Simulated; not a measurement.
## A failed SCF run of Mg

We look at Mg: the coordinates of a database entry, unrelaxed (space group P-1), with 3 atoms per cell. The cell is far larger than its atoms need, so the entry probably lacks atoms. Source: COD entry 8103640; the sample's temperature and pressure aren't taken into account, and it need not be the stable phase.

Level of theory: DFT, PBE, PAW, plane waves, scalar-relativistic.

```yaml
crystal:
  lattice:
    - [12.5361, 0.0, 0.0]
    - [-4.99134, 12.34718, 0.0]
    - [-6.10299, -2.77243, 11.84009]
  atoms:
    - { symbol: Mg, position: [0.5, 0.5, 0.5] }
    - { symbol: Mg, position: [0.2743, 0.5259, 0.0316] }
    - { symbol: Mg, position: [0.7257, 0.4741, 0.9684] }
hamiltonian:
  xc: pbe
  pseudopotentials: { kind: paw }
basis:
  ecutwfc: 420
kpoints:
  mp_grid: { grid: [3, 3, 3] }
scf:
  occupations: { method: fermi_dirac, width: 0.1 }
  lower_state_search: "off"
  algorithm: density_mixing
  max_iter: 50
  mixing: { algorithm: anderson, ndim: 1, beta: 0.05, preconditioner: none }
output:
  forces: true
  stress: true
```

The starting density is a sum of atomic densities corrected by a trained network, so it is already close to self-consistency.

Gaps of semilocal functionals run low against measured ones.

Command:
```sh
dft run input.yaml --threads 2 --pin off --max-ram 5120MiB --backend cpu --events-out ev --progress --plain --runs-dir out
```

Wall time and machine: 37 s on 2 threads of Arm Neoverse V2, with other jobs on the host, peak memory 1.3 GiB.

```
iteration  Harris–Foulkes energy + 5767 (eV)  density residual (eV)
        1                             0.0513               2.33e-04
        2                             0.0508               2.17e-04
        3                             0.0508               1.92e-04
        4                             0.0508               1.70e-04
        5                             0.0508               1.51e-04
        6                             0.0508               1.34e-04
       10                             0.0507               8.49e-05
       14                             0.0507               5.51e-05
       19                             0.0506               3.29e-05
       23                             0.0506               2.21e-05
       28                             0.0506               1.35e-05
       32                             0.0506               9.21e-06
       37                             0.0506               5.72e-06
       41                             0.0506               3.91e-06
       46                             0.0506               2.44e-06
       47                             0.0506               2.23e-06
       48                             0.0506               2.03e-06
       49                             0.0506               1.84e-06
       50                             0.0506               1.68e-06
```

The run ends with: did not converge after 50 iterations: dr2 = 1.68e-6 (threshold 1.00e-7), under the density mixer `anderson` [...]

Q: What is going wrong, and which changes make it converge?

A: The residual is still falling at the end, but too slowly: by 2.1 decades in 50 iterations (from 2.3e-04 to 1.7e-06 eV); the run has run out of iterations. The setting at fault is “linear mixing, β 0.05, no preconditioner”: with the default settings (MSR1 mixing, preconditioner Resta) the same cell converges in 6 iterations, with a gap of 2.77 eV on the k-mesh. With simple mixing and a small β each step removes only a small part of the error. Changes that cure it: iteration limit raised to 200 (81 iterations); mixing history raised to 8 (8 iterations). No help: Kerker preconditioner added (still too slow, last residual 4e-05 eV).
